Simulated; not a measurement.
Crystal: Cd.

```xyz
4
Lattice="3.0931 0.0000 0.0000 -1.5465 2.6787 0.0000 0.0000 0.0000 10.4307" Properties=species:S:1:pos:R:3 pbc="T T T"
Cd    1.5465    0.8929    7.8231
Cd    0.0000    0.0000    5.2154
Cd    0.0000    1.7858    2.6077
Cd    0.0000    0.0000    0.0000
```

Base run:

| Item | Value |
| --- | --- |
| Program | unnamed code |
| Functional | PBEsol |
| Potentials or basis | all-electron LAPW, scalar-relativistic |
| Cutoff | 189 eV (chosen from the basis error) |
| Basis error allowed | 0.002 eV/atom |
| k mesh | 10 × 10 × 3 |
| Occupations | fermi-dirac, width 0.05 eV |
| Spin | no spin polarisation |

Its results: pressure -1.7 GPa.

**Question.** After a change of settings the same cell gave: pressure 2.7 GPa. Which change was it?
A. functional from PBEsol to PBE
B. functional from PBEsol to LDA
C. functional from PBEsol to r2SCAN

**Answer.** A.

PBE binds less tightly than PBEsol, so the same cell stands under more pressure.

Timing: 4 timed runs behind this (inputs of 4 atoms) took 24 to 29 s of wall time each, on 2 threads of Arm Neoverse V1. The hosts were shared with other jobs. The program was a development build.
